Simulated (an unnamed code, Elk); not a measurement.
Band table of EuZn

```yaml
crystal:
  lattice:
    - [3.74120, 0.00000, 0.00000]
    - [0.00000, 3.74120, 0.00000]
    - [0.00000, 0.00000, 3.74120]
  atoms:
    - { symbol: Eu, position: [0.00000, 0.00000, 0.00000] }
    - { symbol: Zn, position: [0.50000, 0.50000, 0.50000] }
```

Atom numbers follow the list: Eu1, Zn2.

Structure from Materials Project entry mp-1261 (possibly hypothetical), not relaxed further.

Where the f shell is localised, expect the real compound to differ from this run without U.

Runs of this kind can end on a higher state of the open shell or of the magnetic order, so this needn't be the ground state of the method.

Spin–orbit coupling is left out, though it moves levels of the heavy atoms by tenths of an eV or more.

Theory: DFT, PBE, all-electron APW+lo, Dirac cores, scalar-relativistic bands in Elk 11.2.3 with local patches.

Sampling and basis: a Γ-centred 8×8×8 k mesh, Fermi–Dirac smearing of 0.0272 eV, R·Kmax = 8 on the mean sphere radius, lmax = 10, spin-polarised from start moments Eu1 up, ending with a cell moment of 7.17 μB; the unnamed code's LAPW agrees with Elk's plain run of this crystal in finding no gap and within 0.2 μB a magnetic atom in the moment (where the two part, Elk's levels and gaps are left out).

Path points, in fractions of the reciprocal vectors: Γ (0.000, 0.000, 0.000), X (0.000, 0.500, 0.000), M (0.500, 0.500, 0.000), R (0.500, 0.500, 0.500). Levels in eV from the Fermi level, spin up; bands 5 to 30, counted from the lowest band of the run. The gap is zero.

```
# k(1/Å) point b5 b6 b7 b8 b9 b10 b11 b12 b13 b14 b15 b16 b17 b18 b19 b20 b21 b22 b23 b24 b25 b26 b27 b28 b29 b30
0.000 Γ -19.88 -19.88 -19.88 -7.06 -7.06 -6.92 -6.92 -6.92 -6.56 -0.52 -0.52 -0.52 -0.50 -0.50 -0.50 -0.44 0.24 0.24 4.58 4.58 4.58 4.84 4.84 4.84 7.60 11.58
0.168 - -19.92 -19.88 -19.88 -7.06 -7.05 -6.92 -6.92 -6.92 -6.41 -0.54 -0.52 -0.52 -0.51 -0.50 -0.50 -0.44 0.21 0.29 3.73 3.73 4.12 4.86 5.76 5.76 8.21 10.72
0.336 - -20.03 -19.87 -19.87 -7.05 -7.01 -6.92 -6.92 -6.91 -6.00 -0.61 -0.52 -0.50 -0.50 -0.47 -0.47 -0.44 -0.12 0.42 2.89 2.89 3.78 4.91 6.81 6.81 9.08 9.47
0.504 - -20.15 -19.86 -19.86 -7.04 -6.97 -6.93 -6.93 -6.91 -5.36 -1.17 -0.55 -0.49 -0.49 -0.48 -0.44 -0.44 -0.44 0.58 2.22 2.22 4.31 4.96 7.90 7.90 8.43 9.50
0.672 - -20.24 -19.85 -19.85 -7.03 -6.94 -6.94 -6.93 -6.91 -4.55 -2.24 -0.56 -0.52 -0.48 -0.48 -0.46 -0.41 -0.41 0.73 1.78 1.78 5.01 5.40 7.75 9.04 9.04 9.33
0.840 X -20.28 -19.85 -19.85 -7.02 -6.94 -6.94 -6.92 -6.91 -3.88 -3.01 -0.56 -0.53 -0.48 -0.48 -0.46 -0.39 -0.39 0.78 1.63 1.63 5.03 6.19 7.51 8.81 10.20 10.20
1.008 - -20.27 -19.89 -19.85 -7.02 -6.95 -6.94 -6.91 -6.91 -3.89 -2.83 -0.57 -0.53 -0.49 -0.47 -0.47 -0.40 -0.39 0.91 1.46 1.74 4.77 6.18 7.80 8.34 9.12 9.80
1.176 - -20.25 -19.98 -19.84 -7.00 -6.98 -6.95 -6.93 -6.89 -3.90 -2.33 -0.60 -0.53 -0.51 -0.49 -0.45 -0.41 -0.39 1.08 1.19 2.04 4.21 6.11 7.43 7.94 8.66 8.86
1.344 - -20.23 -20.09 -19.83 -7.02 -7.00 -6.97 -6.95 -6.86 -3.91 -1.61 -0.64 -0.53 -0.52 -0.52 -0.43 -0.40 -0.39 0.71 1.36 2.49 3.67 6.00 6.71 7.39 7.82 9.52
1.512 - -20.22 -20.18 -19.82 -7.05 -7.01 -6.98 -6.97 -6.83 -3.91 -0.91 -0.69 -0.53 -0.52 -0.51 -0.40 -0.39 -0.26 0.47 1.08 2.94 3.29 6.16 6.22 6.96 7.38 10.23
1.679 M -20.21 -20.21 -19.82 -7.06 -7.01 -6.98 -6.98 -6.82 -3.91 -0.72 -0.72 -0.54 -0.51 -0.51 -0.39 -0.39 0.38 0.39 0.39 3.16 3.16 6.05 6.36 6.60 7.54 10.53
1.877 - -20.20 -20.19 -19.82 -7.05 -7.01 -6.98 -6.97 -6.84 -3.93 -0.93 -0.69 -0.53 -0.53 -0.51 -0.40 -0.40 -0.27 0.38 1.23 2.96 3.25 6.08 6.18 7.09 7.37 10.77
2.075 - -20.15 -20.13 -19.83 -7.02 -7.00 -6.96 -6.94 -6.88 -4.25 -1.19 -0.64 -0.54 -0.51 -0.50 -0.42 -0.42 -0.34 0.35 1.66 2.66 3.51 5.55 5.89 8.08 8.14 10.85
2.273 - -20.07 -20.05 -19.85 -7.01 -6.97 -6.94 -6.94 -6.92 -5.00 -0.86 -0.58 -0.53 -0.50 -0.49 -0.44 -0.44 -0.19 0.31 1.71 2.61 3.90 5.11 5.64 8.45 9.24 11.49
2.471 - -19.98 -19.97 -19.87 -7.03 -7.00 -6.94 -6.93 -6.91 -5.80 -0.60 -0.54 -0.52 -0.49 -0.49 -0.48 -0.45 0.20 0.27 2.02 2.94 4.33 4.82 5.59 7.45 9.71 10.94
2.669 - -19.91 -19.91 -19.88 -7.05 -7.04 -6.92 -6.92 -6.91 -6.36 -0.54 -0.53 -0.51 -0.51 -0.50 -0.50 -0.44 0.25 0.28 3.23 3.65 4.64 4.70 5.47 6.04 8.56 10.86
2.867 Γ -19.88 -19.88 -19.88 -7.06 -7.06 -6.92 -6.92 -6.92 -6.56 -0.52 -0.52 -0.52 -0.50 -0.50 -0.50 -0.44 0.24 0.24 4.58 4.58 4.58 4.84 4.84 4.84 7.60 11.58
3.075 - -19.90 -19.90 -19.90 -7.05 -7.05 -6.92 -6.92 -6.92 -6.34 -0.54 -0.52 -0.52 -0.50 -0.50 -0.50 -0.44 0.27 0.27 3.08 3.95 3.95 5.44 5.44 5.74 8.73 11.16
3.283 - -19.96 -19.94 -19.94 -7.01 -7.01 -6.93 -6.93 -6.93 -5.73 -0.58 -0.54 -0.53 -0.50 -0.50 -0.48 -0.45 0.36 0.36 1.77 3.14 3.14 6.10 6.22 6.22 10.86 10.96
3.490 - -20.02 -20.00 -20.00 -6.96 -6.96 -6.96 -6.95 -6.95 -4.90 -0.62 -0.59 -0.59 -0.50 -0.50 -0.47 -0.45 0.34 0.34 1.14 2.58 2.58 6.06 7.01 7.01 9.54 11.33
3.698 - -20.08 -20.06 -20.06 -6.99 -6.96 -6.96 -6.91 -6.91 -4.09 -0.73 -0.73 -0.61 -0.51 -0.50 -0.50 -0.43 0.00 0.00 1.31 2.76 2.76 4.81 7.65 7.65 8.77 11.41
3.906 - -20.13 -20.12 -20.12 -7.00 -6.97 -6.97 -6.87 -6.87 -3.37 -1.09 -1.09 -0.62 -0.51 -0.51 -0.51 -0.42 -0.29 -0.29 1.74 3.46 3.54 3.55 7.88 7.88 9.13 10.58
4.114 - -20.15 -20.15 -20.15 -6.98 -6.97 -6.97 -6.83 -6.83 -2.59 -1.47 -1.47 -0.85 -0.51 -0.51 -0.51 -0.41 -0.38 -0.38 0.72 4.48 4.62 4.62 7.32 7.32 9.57 10.09
4.321 R -20.16 -20.16 -20.16 -6.97 -6.97 -6.97 -6.82 -6.82 -1.66 -1.62 -1.62 -1.62 -0.52 -0.52 -0.51 -0.40 -0.40 -0.40 0.22 5.48 5.48 5.48 6.53 6.53 9.42 10.03
4.519 - -20.17 -20.15 -20.14 -6.98 -6.97 -6.97 -6.83 -6.82 -2.55 -1.48 -1.48 -0.87 -0.51 -0.51 -0.50 -0.41 -0.39 -0.38 0.68 4.37 4.49 5.20 6.74 7.62 9.65 9.95
4.717 - -20.19 -20.09 -20.09 -7.00 -6.97 -6.96 -6.88 -6.84 -3.24 -1.25 -1.13 -0.61 -0.51 -0.51 -0.51 -0.41 -0.33 -0.32 2.00 3.03 3.28 4.54 6.70 9.04 9.32 9.71
4.915 - -20.22 -20.02 -20.01 -7.01 -6.96 -6.96 -6.93 -6.87 -3.65 -1.42 -0.76 -0.55 -0.51 -0.51 -0.50 -0.42 -0.34 -0.03 2.26 2.75 3.04 4.46 6.53 8.96 9.31 10.11
5.113 - -20.24 -19.94 -19.93 -6.99 -6.98 -6.95 -6.94 -6.89 -3.84 -2.12 -0.62 -0.53 -0.50 -0.49 -0.48 -0.42 -0.38 0.61 1.47 2.47 3.59 6.18 6.32 8.70 8.83 10.48
5.311 - -20.27 -19.87 -19.87 -7.01 -6.96 -6.94 -6.92 -6.91 -3.89 -2.76 -0.57 -0.53 -0.48 -0.48 -0.47 -0.40 -0.39 0.96 1.31 1.87 4.62 6.20 7.92 7.98 9.28 10.30
5.509 X -20.28 -19.85 -19.85 -7.02 -6.94 -6.94 -6.92 -6.91 -3.88 -3.01 -0.56 -0.53 -0.48 -0.48 -0.46 -0.39 -0.39 0.78 1.63 1.63 5.03 6.19 7.51 8.81 10.20 10.20
6.697 R -20.16 -20.16 -20.16 -6.97 -6.97 -6.97 -6.82 -6.82 -1.66 -1.62 -1.62 -1.62 -0.52 -0.52 -0.51 -0.40 -0.40 -0.40 0.22 5.48 5.48 5.48 6.53 6.53 9.42 10.03
6.907 - -20.17 -20.17 -20.12 -6.98 -6.97 -6.97 -6.85 -6.82 -2.61 -1.45 -1.45 -0.84 -0.51 -0.51 -0.50 -0.40 -0.39 -0.38 0.74 3.83 5.16 5.16 6.50 7.39 9.91 10.26
7.116 - -20.19 -20.19 -19.99 -7.01 -6.98 -6.98 -6.91 -6.82 -3.34 -1.06 -1.06 -0.61 -0.51 -0.51 -0.48 -0.40 -0.28 -0.28 2.04 2.23 4.41 4.41 6.44 7.59 9.42 10.59
7.326 - -20.21 -20.20 -19.87 -7.04 -6.98 -6.98 -6.98 -6.82 -3.77 -0.78 -0.78 -0.55 -0.51 -0.51 -0.44 -0.39 0.08 0.09 0.83 3.59 3.59 4.18 6.38 7.56 8.25 10.61
7.536 M -20.21 -20.21 -19.82 -7.06 -7.01 -6.98 -6.98 -6.82 -3.91 -0.72 -0.72 -0.54 -0.51 -0.51 -0.39 -0.39 0.38 0.39 0.39 3.16 3.16 6.05 6.36 6.60 7.54 10.53
```

Wall time with 2 atoms in the input: unnamed code, 38 s, on one thread (processor not recorded). Time covers all that its run computed. The unnamed code was a development build.
